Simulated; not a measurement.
**CrF3: one geometry, two states**

An SCF can end in more than one state. Here CrF3, a crystal from a database, its volume scaled a little, is run from each state found earlier: which lies lowest, and what else changes?

Method: DFT, r2SCAN, with U_eff = 2.16 eV on Cr d, plane waves, PAW.

### Step 1. The structure

Symmetry: R-3c, No. 167, trigonal system. Conventional cell: a = 4.663 Å, b = 4.663 Å, c = 13.266 Å, α = 90.00°, β = 90.00°, γ = 120.00°. Cr (site symmetry -3) has 6 F at 1.89 Å as nearest neighbours. Around F (site symmetry 2) lie 2 Cr at 1.89 Å.

Its coordinates follow in the input file.

The cell carries a charge of -2 e on a uniform background.

The states: A, Cr1 up, Cr2 up (collinear spin); B, Cr1 up, Cr2 down (collinear spin). Each run reads its own saved solution as saved_state.

### Step 2. Run from state A

The input, input.yaml:

```yaml
crystal:
  lattice:
    - [2.33129585, 1.34597881, 4.42189857]
    - [-2.33129585, 1.34597881, 4.42189857]
    - [0.0, -2.69194754, 4.42189857]
  atoms:
    - { symbol: Cr, position: [0.0, 0.0, 0.0] }
    - { symbol: Cr, position: [0.5, 0.5, 0.5] }
    - { symbol: F, position: [0.909, 0.591, 0.25] }
    - { symbol: F, position: [0.25, 0.909, 0.591] }
    - { symbol: F, position: [0.591, 0.25, 0.909] }
    - { symbol: F, position: [0.091, 0.409, 0.75] }
    - { symbol: F, position: [0.75, 0.091, 0.409] }
    - { symbol: F, position: [0.409, 0.75, 0.091] }
  symmetry: { detect: false, time_reversal: true }
kpoints:
  mp_grid: { grid: [5, 5, 5], shift: [0, 0, 0] }
  band_path:
    path:
      - [0.0, 0.0, 0.0]
      - [0.5, 0.5, 0.5]
      - [0.77156504, 0.22843496, 0.5]
      - [0.49999979, -0.22843485, 0.22843483]
      - [0.50000017, 3.3e-07, 1.2e-07]
      - [0.0, 0.0, 0.0]
      - [0.36421732, -0.36421732, 0.0]
      - [0.63578241, 6.0e-08, 0.36421742]
      - [0.49999967, -1.7e-07, 0.49999988]
      - [0.0, 0.0, 0.0]
    npoints: 6
magnetization:
  spin_polarized: true
scf:
  occupations: { method: fermi_dirac }
  lower_state_search: "off"
  max_iter: 200
hamiltonian:
  pseudopotentials: { kind: paw }
  xc: r2scan
  hubbard:
    projectors: all-electron-ortho-atomic
    sites: [{ species: Cr, l: d, u_eff: 2.16 }]
total_charge: -2
basis:
  ecutwfc: 500
  fft_grid_basis: typed
output:
  forces: true
  stress: true
  eigenvalues: true
  bader: true
  populations: true
  elf: true
  write_potential: true
  volumetric_format: npy
  dos:
    e_range: [-12, 8]
    de: 0.05
    projected: { site_lists: { Cr: [Cr], F: [F] } }
checkpoint:
  read: saved_state
```

Standard output:

```text
Warning: RAYON_NUM_THREADS=1 ignored (pool sized by the plan → 1); use --threads N
Cr: projections on atomic orbitals take those of the free atom [Ne] 3s2 3p6 3d5 4s1, of charge +0.00 (hamiltonian.pseudopotentials.projection_atoms); the dataset's partial waves leave at most 7.0e-7 of an orbital's norm unspanned inside its sphere
F: projections on atomic orbitals take those of the free atom [He] 2s2 2p5, of charge +0.00 (hamiltonian.pseudopotentials.projection_atoms); the dataset's partial waves leave at most 1.6e-8 of an orbital's norm unspanned inside its sphere
band count auto-derived: 48 (N_el = 72.0; filled up to band 36; 44 by the electrons, moments and atoms)
Engine: dft, x86_64-unknown-linux-gnu
Pseudopotentials: kind: paw
Pseudopotential: Cr, paw, valence charge 14, recommended cutoff 500 eV (meta_gga), Cr.paw
Pseudopotential: F, paw, valence charge 7, recommended cutoff 500 eV (meta_gga), F.paw
Functional definition: r2SCAN
  parameter k0 = 0.174
  parameter k1 = 0.065
  parameter a1 = 4.9479
  exchange = r2scan_x(k0 = k0, k1 = k1, a1 = a1)
  correlation = r2scan_c
Crystal: 8 atoms, lattice volume = 83.252 Å³
Basis set: ecut = 500 eV, 2123 PW (Γ), exchange–correlation on 160×160×160 points (64 copies of the dense FFT grid, shifted against one another)
Bands: 48, of which v1, the nominal top of the filled ones, is band 36 counted from 1 (35 counted from 0)
Symmetry: 1 space group operations
k-points: 63 of 125 (time reversal used)
Non-local potential: Cr, projectors of the file, l = 0: 3, l = 1: 2, l = 2: 3, l = 3: 1
Non-local potential: F, projectors of the file, l = 0: 2, l = 1: 2, l = 2: 1
PAW form: soft (Blöchl's): semilocal exchange-correlation on the pseudo side does not see the compensation charge
PAW frozen core: Cr, regenerated for the run's functional (the file was generated under x = pbe(κ = 0.804, μ = 0.2195149727645171), c = pbe(β = 0.06672455060314922))
PAW frozen core: F, regenerated for the run's functional (the file was generated under x = pbe(κ = 0.804, μ = 0.2195149727645171), c = pbe(β = 0.06672455060314922))
PAW one-centre angular grid: Cr, 590 points (default); XC on 160 Gauss nodes
PAW one-centre angular grid: F, 302 points (default); XC on 160 Gauss nodes
Initial density: read from a saved state, or passed on in memory by an earlier SCF of this step, an earlier step, the calling program or the single point that the run made first
Initial wavefunctions: pseudopotential atomic-orbital guess
Functional: x = r2scan, c = r2scan; τ floored in thin density (d = 2e-4 eV/Å³)
iter 1 solved again at ethr=1.05e-5 eV; its pass at ethr=3.10e-3 eV (dr2=7.53e-3 eV) is discarded
SCF iter   1: F=-11608.785807 eV  HF=-11608.133510 eV  |F-HF|=6.52e-1  |Δ(HF+E_count)|=         —  Δρ=8.97e-3 (↑8.97e-3 ↓6.84e-3)  dr2=7.39e-3  dr2_τ=1.70e-2  dr2_m=2.13e-2  M=8.000 μB ∫|m|=8.037 μB  β_m=0.30  ethr=1.05e-5  ⟨swp⟩=2.1  Hψ=32317  notcnv=0
preconditioner: auto → Resta (q_TF=auto, 2.663 Å⁻¹)  ε∞=3.7  [insulator: Δε(μ)=0.753 eV  Ē_g=18.407 eV  σ=0.100 eV  W_gap=0.95  n_scr=20 (ndim 8)  ℏωp=30.5 eV  f_vac=0.053  D(μ)=0.04/eV (n_scr^D=0)  ε∞_Penn≈3.7]
spin=Collinear: Resta preconditioning applied to the charge; magnetization (m = ρ↑ − ρ↓) channel mixes plain (no charge-response kernel on spin).
SCF iter   2: F=-11608.804958 eV  HF=-11608.673368 eV  |F-HF|=1.32e-1  |Δ(HF+E_count)|=   5.40e-1  Δρ=6.43e-3 (↑6.43e-3 ↓4.93e-3)  dr2=3.78e-3  dr2_τ=8.66e-2  dr2_m=1.12e-2  M=8.000 μB ∫|m|=8.033 μB  β_m=0.65  ethr=1.03e-5  ⟨swp⟩=2.0  Hψ=12600  notcnv=0
SCF iter   3: F=-11608.808766 eV  HF=-11608.809418 eV  |F-HF|=6.51e-4  |Δ(HF+E_count)|=   1.36e-1  Δρ=1.06e-3 (↑9.73e-4 ↓1.06e-3)  dr2=1.79e-3  dr2_τ=1.13e-4  dr2_m=3.57e-5  M=8.000 μB ∫|m|=8.031 μB  β_m=0.53  ethr=5.26e-6  ⟨swp⟩=2.0  Hψ=12600  notcnv=0
SCF iter   4: F=-11608.809625 eV  HF=-11608.809544 eV  |F-HF|=8.03e-5  |Δ(HF+E_count)|=   1.27e-4  Δρ=3.73e-4 (↑3.31e-4 ↓3.73e-4)  dr2=2.07e-4  dr2_τ=1.54e-5  dr2_m=1.89e-5  M=8.000 μB ∫|m|=8.031 μB  β_m=0.59  ethr=2.49e-6  ⟨swp⟩=2.1  Hψ=8838  notcnv=0
SCF iter   5: F=-11608.809724 eV  HF=-11608.809706 eV  |F-HF|=1.74e-5  |Δ(HF+E_count)|=   1.62e-4  Δρ=1.30e-4 (↑1.07e-4 ↓1.30e-4)  dr2=2.30e-5  dr2_τ=1.47e-6  dr2_m=4.08e-6  M=8.000 μB ∫|m|=8.031 μB  β_m=0.80  ethr=2.88e-7  ⟨swp⟩=2.0  Hψ=8894  notcnv=0
SCF iter   6: F=-11608.809743 eV  HF=-11608.809743 eV  |F-HF|=7.15e-8  |Δ(HF+E_count)|=   3.70e-5  Δρ=2.44e-5 (↑2.44e-5 ↓2.05e-5)  dr2=1.01e-6  dr2_τ=5.68e-8  dr2_m=7.01e-8  M=8.000 μB ∫|m|=8.032 μB  β_m=0.75  ethr=3.20e-8  ⟨swp⟩=2.0  Hψ=9217  notcnv=0
SCF iter   7: F=-11608.809744 eV  HF=-11608.809744 eV  |F-HF|=4.19e-8  |Δ(HF+E_count)|=   5.07e-7  Δρ=7.02e-6 (↑7.02e-6 ↓4.20e-6)  dr2=5.76e-8  dr2_τ=2.75e-9  dr2_m=9.89e-9  M=8.000 μB ∫|m|=8.032 μB  ethr=1.39e-10  ⟨swp⟩=6.5  Hψ=35314  notcnv=0
SCF 1 converged in 7 iterations: F = -11608.809744 eV  dr2 = 5.76e-8
NSCF: frozen V_eff on 55 k-points
SCF converged after 7 iterations
Magnetization: 8.0000 μB (40.0000 up, 32.0000 down)
Absolute magnetization: 8.0346 μB (∫|ρ↑−ρ↓|, with the PAW one-centre terms)
Spin contamination: 0.0155 ħ² per cell (⟨S²⟩ above its minimum at these occupations)
Per-site moments (μB) at R_I (Å): [(3.053699652531599, 0.7808488612210669), (3.053700335410971, 0.7808488612210671), (0.05247879379394685, 0.7808494543244225), (0.0648364321942511, 0.7808488612210674), (0.052476946005225136, 0.7808488612210669), (0.052478798767879406, 0.7808494543244225), (0.06483641650431063, 0.7808488612210671), (0.05247694726357879, 0.7808488612210669)]
Free energy (F): -11608.809744 eV
Harris-Foulkes:  -11608.809744 eV  (|F-HF|=4.19e-8)
Internal energy: -11608.807131 eV  (E = F + TS)
E sigma→0 (E₀):  -11608.808437 eV
Entropy (-TS):   -0.002613 eV (-0.327 meV/atom)
Fermi energy:    11.542360 eV
--- Per-component energies (eV) ---
  E_band       = -744.555645
  E_kinetic    = 1984.773028
  E_local      = -7000.724711  (includes V_loc(G=0)·N_el)
  E_nonlocal   = 632.617933
  E_hartree    = 2818.831544
  E_xc         = -767.227681
  E_vxc        = -1119.314287  (∫ρ·V_xc dr)
  E_hubbard    = 1.458216  (on-site DFT+U / exact-exchange correction)
  E_vhub       = -6.988132  (the Hubbard potential's part of the band-sum identity)
  E_paw        = -3651.619764  (= ΣΔE_a)
  E_vpaw       = -949.000105  (= ΣTr[D̂ρ^β])
  E_aug_tail   = 0.007260  (compensation charges beyond the density's cutoff)
  E_vtau       = 76.417133  (kinetic-family band-sum trace: ∫τ·v_τ [+ j·A + Jᵃ·Aᵃ] dr)
  E_ewald      = -5626.189953
  E_core_change = -0.733004  (= ΣΔE_core)
  E_smearing   = -0.002613  (= −TS)
  E_closure    = -0.000000  (closes the sum)
  E_deformation_potential = -28.806406  (in the stress; not in F)
  Σ components = -11608.809744   (vs F -11608.809744, Δ=0.00e0)
--- Forces (eV/Å), atoms counted from 1 ---
  atom   1  Cr    -0.00000002     0.00000008    -0.00000001
  atom   2  Cr     0.00000004     0.00000005     0.00000002
  atom   3  F      1.53504276     1.51035299     1.26208606
  atom   4  F     -0.93351724     1.61724601    -0.00012660
  atom   5  F     -2.07540926    -0.57428201    -1.26192959
  atom   6  F     -1.53504267    -1.51035296    -1.26208606
  atom   7  F      0.93351722    -1.61724589     0.00012660
  atom   8  F      2.07540924     0.57428200     1.26192959
  max |Σ_I F_I| component: 2.72e-7 eV/Å
--- Stress (GPa, compression-positive) ---
       38.583065       7.044770       3.858931
        7.044715      30.450446       2.227384
        3.858927       2.227387      36.421685
  P = ⅓ Tr σ = 35.1517 GPa (351.517 kbar)
--- Band table (eV; the first three rows and the last of 126) ---
  k-point 0 ↑: bands = ["-65.9750", "-65.9699", "-36.4112", "-36.4098", "-36.4004", "-36.3484", "-36.2953", "-36.2813", "-18.6641", "-17.8028", "-17.7527", "-17.5854", "-17.4143", "-17.3284", "-0.7623", "-0.2268", "-0.1129", "0.2897", "0.3331", "0.4615", "0.7196", "0.7411", "1.3885", "1.4531", "1.9317", "2.8924", "2.9211", "2.9618", "2.9786", "3.2958", "3.3439", "3.3722", "6.7881", "6.8638", "7.0976", "8.0868", "8.1315", "8.5909", "10.3075", "10.6487", "12.8126", "12.9114", "13.1107", "18.7103", "20.4260", "20.8134", "21.2366", "21.2462"]
  k-point 1 ↑: bands = ["-65.9746", "-65.9704", "-36.4077", "-36.4067", "-36.3979", "-36.3542", "-36.2966", "-36.2849", "-18.5421", "-17.7950", "-17.7436", "-17.5932", "-17.5040", "-17.3920", "-0.5303", "-0.1830", "0.0078", "0.0612", "0.3034", "0.4589", "0.5513", "1.0743", "1.4114", "1.7808", "2.1056", "2.6343", "2.7025", "2.7684", "2.9619", "3.0898", "3.1706", "3.2436", "6.9523", "7.0141", "7.2184", "8.0144", "8.1437", "8.4996", "10.3413", "10.6793", "12.6572", "12.9247", "13.6594", "19.1406", "19.5383", "20.1927", "20.4817", "21.1928"]
  k-point 2 ↑: bands = ["-65.9734", "-65.9717", "-36.4032", "-36.4015", "-36.3871", "-36.3692", "-36.2973", "-36.2926", "-18.2319", "-17.8804", "-17.7097", "-17.6567", "-17.6147", "-17.5135", "-0.2597", "-0.1389", "0.0230", "0.3359", "0.3944", "0.6399", "0.7197", "1.2872", "1.3361", "1.5957", "1.7016", "1.8918", "2.6763", "2.8182", "2.9699", "3.0187", "3.0328", "3.1089", "7.2281", "7.3469", "7.4196", "7.7453", "8.1455", "8.2986", "10.5165", "10.7359", "12.4008", "12.5751", "15.4173", "17.4785", "19.3992", "19.4105", "20.6245", "21.0598"]
  k-point 62 ↓: bands = ["-61.1030", "-61.1023", "-32.4177", "-32.4103", "-31.3603", "-31.2663", "-30.8428", "-30.8326", "-17.8950", "-17.7985", "-17.5159", "-17.4642", "-17.3704", "-17.3127", "0.0782", "0.3934", "0.5845", "0.9469", "1.0303", "1.2223", "1.4304", "1.4481", "1.9046", "1.9719", "2.3277", "2.5461", "2.9025", "2.9468", "3.0333", "3.1437", "3.1702", "3.2773", "13.9324", "13.9907", "14.1357", "14.1378", "14.3343", "14.6418", "14.8461", "15.2685", "15.8972", "16.8077", "17.2890", "17.9488", "19.0700", "20.5184", "20.5294", "22.5799"]
Occupation matrices written to <dir>
--- Löwdin populations: 8 sites ---
  site symbol       q [e]    m [muB]
     0     Cr     12.9045     3.7150
     1     Cr     12.9045     3.7150
     2      F      7.6420     0.0663
     3      F      7.6539     0.0817
     4      F      7.6420     0.0663
     5      F      7.6420     0.0663
     6      F      7.6539     0.0817
     7      F      7.6420     0.0663
  spilling = 0.004379 (of n_electrons = 72.000000)
--- Bader charges: 8 sites ---
  site symbol  charge [e]  shift [e]    m [muB]
     0     Cr      1.5181     0.0024     3.6268
     1     Cr      1.5181     0.0024     3.6269
     2      F     -0.8376     0.0008     0.1204
     3      F     -0.8430     0.0009     0.1323
     4      F     -0.8376     0.0008     0.1204
     5      F     -0.8376     0.0008     0.1204
     6      F     -0.8430     0.0009     0.1323
     7      F     -0.8376     0.0008     0.1204
  estimated error of the sums over rays = 2.3e-4 e
```

Run time: 2.2 min. Hardware: 1 thread of an x86-64 CPU, shared host; peak memory 1.2 GiB.

### Step 3. State A: levels and charges

States per cell by energy window, from dos.tsv and pdos.tsv (tetrahedra; eV from the Fermi level):

```csv
from,to,total,up,down,Cr d,F p
-9.0,-8.0,11.94,5.33,6.60,0.22,11.62
-8.0,-7.0,0.01,0.00,0.01,0.00,0.01
-7.0,-6.0,0.00,0.00,0.00,0.00,0.00
-6.0,-5.0,0.00,0.00,0.00,0.00,0.00
-5.0,-4.0,2.61,2.61,0.00,2.26,0.31
-4.0,-3.0,3.21,3.21,0.00,2.60,0.52
-3.0,-2.0,0.19,0.19,0.00,0.14,0.04
-2.0,-1.0,0.99,0.99,0.00,0.76,0.14
-1.0,0.0,1.01,1.01,0.00,0.75,0.19
0.0,1.0,0.91,0.91,0.00,0.72,0.12
1.0,2.0,1.11,1.11,0.00,0.84,0.20
2.0,3.0,5.55,0.13,5.42,4.93,0.25
3.0,4.0,3.00,0.25,2.74,2.23,0.26
```

On the mesh the valence top lies at -0.40 eV and the conduction bottom at 0.35 eV on this scale.

Gathered by element (positive charge: electrons given up): Löwdin charges also hold the electrons that the projection spills.

```
element  atoms  Bader charge (e)  Bader volume (Å³)  Löwdin charge (e)  Bader moment, size (μB)
     Cr      2             +1.52                7.6              +1.09                     3.63
      F      6             -0.84               11.3     -0.65 to -0.64             0.12 to 0.13
```

Löwdin charges rest on a small set of atomic orbitals that misses 0.4 % of the electrons, so they need not add up to the cell's charge and can differ from Bader's even in sign.

Occupation eigenvalues of the Hubbard shells:

```csv
atom,shell,spin,eigenvalues
Cr1,d,up,0.24 0.94 0.99 0.99 0.99
Cr1,d,down,0.06 0.06 0.06 0.13 0.14
Cr2,d,up,0.24 0.94 0.99 0.99 0.99
Cr2,d,down,0.06 0.06 0.06 0.13 0.14
```

The main site moments: Cr1 up, Cr2 up.

(Continued in part 2 of 2.)
